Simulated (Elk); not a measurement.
## Eu (Cmcm): Fourier components of the computed spin density

```
Eu
1.0
     1.99707   -3.47971    0.00000
     1.99707    3.47971    0.00000
     0.00000    0.00000    6.34073
Eu
2
Direct
  0.83687 0.16313 0.75000
  0.16313 0.83687 0.25000
```

The geometry is a structure from the Materials Project, held fixed and not relaxed.

Functional, mesh and filling: PBE, 8×8×5 k mesh, Fermi–Dirac smearing of 0.08 eV. Elk is version 11.2.3 with local patches, all-electron APW+lo. Site moments are integrated in spheres about the atoms. Seed fields start moments on Eu1↑, Eu2↑.

Site moments (μB): Eu1 7.03, Eu2 7.03. Cell moment 15.32 μB.

F_M is the Fourier component of the spin density over the cell (no orbital part, no thermal factor), F_c that of the electron density; indices refer to the reciprocal vectors of the cell shown.

| h k l | equivalent reflections | sin θ/λ (1/Å) | size of F_M (μB/cell) | size of F_c (e/cell) |
| --- | --- | --- | --- | --- |
| 0 0 0 | 1 | 0.000 | 15.322 | 126.00 |
| 0 0 -1 | 2 | 0.079 | 0.000 | 0.00 |
| -1 1 0 | 2 | 0.144 | ? | 51.24 |
| 0 -1 0 | 4 | 0.144 | ? | 57.64 |
| 0 0 -2 | 2 | 0.158 | 11.196 | 109.15 |
| 1 -1 -1 | 4 | 0.164 | 9.772 | 96.13 |
| 1 0 -1 | 8 | 0.164 | 9.398 | 92.52 |
| 1 -1 -2 | 4 | 0.213 | 4.455 | 46.86 |
| 0 -1 2 | 8 | 0.214 | 5.009 | 52.73 |
| 0 0 -3 | 2 | 0.237 | 0.000 | 0.00 |
| 2 -1 0 | 4 | 0.249 | 8.609 | ? |
| -1 -1 0 | 2 | 0.250 | 8.593 | 96.58 |
| -2 1 -1 | 8 | 0.261 | 0.551 | 6.33 |
| 1 1 1 | 4 | 0.262 | 0.000 | 0.00 |
| -1 1 3 | 4 | 0.277 | 6.964 | 82.58 |
| 1 0 -3 | 8 | 0.277 | 6.702 | 79.50 |
| -2 2 0 | 2 | 0.287 | 4.340 | 52.70 |
| 0 -2 0 | 4 | 0.289 | 3.462 | 42.19 |

Question: Give the missing entry: row "2 -1 0", column "size of F_c (e/cell)".

Answer: 96.52.

Question: What belongs in the row "-1 1 0", column "size of F_M (μB/cell)"?

Answer: 5.396.

Question: Fill in "size of F_M (μB/cell)" for the row "0 -1 0".

Answer: 6.063.

Elk makes no search for lower states. Without U a semilocal functional puts the f levels too near the Fermi level, which can change moments and the order of magnetic states; site and cell moments are spin moments. Spin–orbit coupling is left out although heavy atoms are present. With open f shells a run can end in a state that isn't the lowest. None of this fixes the real material's magnetic order: only patterns that fit the cell were computed, at zero temperature, with a functional that can overstate moments.

The Elk run behind this (2 atoms in its input) needed 75 s of wall time on 2 threads of Arm Neoverse V2. Launch command: `OMP_NUM_THREADS=2 elk`. The host was shared with other jobs, which can slow a run.
